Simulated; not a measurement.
The system is Pt.

```
Pt
1.0
    -1.58422    1.58422    1.58422
     1.58422   -1.58422    1.58422
     1.58422    1.58422   -1.58422
Pt
1
Cartesian
  0.0000 0.0000 0.0000
```

This isn't the form of Pt at room conditions, which is fcc.

Program: an electronic-structure code. Alike in all runs: task band structure; potentials or basis all-electron LAPW, scalar-relativistic; no spin polarisation; cell as given; k mesh 12 × 12 × 12; cutoff (eV) 277; smearing fermi-dirac 0.05 eV; basis error allowed 0.001 eV/atom.

Q: Order these runs on this cell by their pressure, lowest first.
A. level r2SCAN
B. level LDA
C. level PBEsol

A: B (-16.1 GPa), C (-11.2 GPa), A (-6.8 GPa).

Timing: 3 timed runs behind this needed 10 to 14 s of wall time each, on one thread of Arm Neoverse V2. The hosts were shared, and the program was a development build.
